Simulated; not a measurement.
Competing spin states in MgCr2O4

```
Mg Cr O
1.0
    -2.94599    2.94599    4.15838
     2.94599   -2.94599    4.15838
     2.94599    2.94599   -4.15838
Mg Cr O
2 4 8
Direct
  0.75000 0.25000 0.50000
  0.00000 0.00000 0.00000
  0.37500 0.62500 0.75000
  0.37500 0.12500 0.75000
  0.87500 0.62500 0.25000
  0.37500 0.62500 0.25000
  0.13480 0.86650 0.26830
  0.61650 0.84820 0.23170
  0.59820 0.86650 0.73170
  0.61650 0.38480 0.76830
  0.61520 0.38350 0.23170
  0.13350 0.86520 0.73170
  0.15180 0.38350 0.76830
  0.13350 0.40180 0.26830
```

Computed with plane-wave PAW DFT: PBE, 420 eV cutoff, 5×5×5 Γ-centred mesh, fermi-dirac occupations of width 0.050 eV. The atoms are fixed and numbered as listed; spin is collinear, without spin-orbit coupling.

Different starts of the self-consistent cycle ended in different solutions. Their moments in μB:

| state | Cr3 | Cr4 | Cr5 | Cr6 | other atoms together | size of the net moment a cell |
| --- | --- | --- | --- | --- | --- | --- |
| A | 0.00 | 0.00 | 0.00 | 0.00 | 0.00 | 0.00 |
| B | 2.39 | 2.39 | 2.39 | -2.30 | 0.08 | 6.00 |
| C | 2.43 | 2.43 | 2.43 | 2.43 | 0.17 | 12.00 |
| D | 2.35 | 2.35 | -2.35 | -2.35 | 0.00 | 0.00 |
| E | 2.35 | -2.35 | 2.35 | -2.35 | 0.00 | 0.00 |

Site moments are taken in small spheres that don't touch (radius about 0.4 of the atom's shortest bond), so those of the magnetic atoms read low, and they needn't add up to the net moment. State A was run without spin polarisation.

**Question.** Which state has the lowest energy at zero smearing, and how far up are the others?

**Answer.** State E (antiparallel, compensated) comes first by a margin too small to trust; D (antiparallel, compensated) lies 0.5 meV above it, B (antiparallel, not compensated) lies 5.8 meV above it, C (parallel moments) lies 23 meV above it, A (without moments) lies 376 meV above it, all counted an atom of the cell. The two lowest differ by only 1.6 meV for each atom with a column above, which mesh or functional could overturn.

**Question.** Compare the parallel order C with the antiparallel order E.

**Answer.** Between C and E the moments keep their size (2.43 against 2.35 μB in the mean), so the difference mostly measures the exchange between the flipped sites: the antiparallel order gains 81 meV for each Cr atom. The nearest flipped pair stands 2.94 Å apart. Flipped pairs are linked through O; the widest Cr–O–Cr angle among the nearer links is 94°, at 2.94 Å between the metal atoms. Links near a right angle give weak superexchange that is often ferromagnetic, yet here the antiparallel order wins.

**Question.** How much does the cell gain by forming moments?

**Answer.** 376 meV an atom of the cell, or 1316 meV for each Cr atom, against state A, which has none. A run without spin would miss this and give wrong energies and forces. That state isn't the paramagnet, which keeps its moments, so this is no ordering energy.

Of 4 runs begun from atoms with typed moments, each in a different pattern, 1 ended in state E: one start isn't enough to call a state the ground state.

The cell is that of a Crystallography Open Database entry, unchanged.

Caveats: only orders that fit this cell and collinear spins were tried, so the true order may need a larger cell or canted moments; atoms and cell are not relaxed, and each state would relax in its own way; semilocal functionals without U often misplace the states of 3d oxides, halides and chalcogenides; the k mesh is coarse, so differences of a few meV are uncertain where a state is a metal; one start a pattern, so a lower state of the same pattern may exist; the nearest magnetic atoms form triangles, which frustrates antiparallel coupling, so the true order may be non-collinear or need another cell; the atoms stand off equilibrium, with forces up to 0.7 eV/Å.
